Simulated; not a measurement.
Crystal: NaVS2.

```
V S Na
1.0
     1.79930    1.03883    6.46105
    -1.79930    1.03883    6.46105
     0.00000   -2.07765    6.46105
V S Na
1 2 1
Direct
  0.00000 0.00000 0.00000
  0.73562 0.73562 0.73562
  0.26438 0.26438 0.26438
  0.50000 0.50000 0.50000
```

The cell comes from a database or a generator and needn't be the stable form of this composition.

Base run:

| Item | Value |
| --- | --- |
| Program | unnamed code |
| Functional | r2SCAN |
| Potentials or basis | built-in PAW |
| Cutoff | 500 eV (not typed: the program's choice for these potentials) |
| k mesh | 9 × 9 × 9 |
| Occupations | fermi-dirac, width 0.05 eV |
| Spin | collinear spin, ferromagnetic start |
| Starting moments | [2.0, 0.0, 0.0, 0.0] μB |
| Hubbard terms | V d U = 2 eV |

Its results: band gap on the k mesh 1.40 eV, indirect (least direct gap 1.54 eV); pressure 2.0 GPa; net moment 2.00 μB per cell; site moments V +1.82; S -0.04; Na -0.00 μB; largest force 0.115 eV/Å.

Q: The run is repeated on the same cell with these changes: hubbard terms from V d U = 2 eV to none; hubbard projectors from ortho-atomic (the default) to none. What comes out?

A: Band gap on the k mesh 0.23 eV, indirect (least direct gap 0.33 eV); pressure 0.0 GPa; net moment 2.00 μB per cell; site moments V +1.77; S -0.03; Na -0.00 μB; largest force 0.029 eV/Å.

The U term pushes filled and empty states of the shell apart.

Caveats: the magnetic or orbital state may not be the lowest; the PAW data sets come from PBE, with cores solved anew for the run's functional, which leaves a small shift of forces and pressure.

Wall time of the runs with 4 atoms in the input: r2SCAN band structure, 48 s; r2SCAN+U band structure, 3.3 min. They ran on 2 threads of Arm Neoverse V2. Launch command: `dft run input.yaml --threads 2 --pin off --max-ram 5632MiB --backend cpu --events-out ev --progress --plain --runs-dir out`. This isn't a like-for-like benchmark. The hosts were shared with other jobs. The program was a development build.
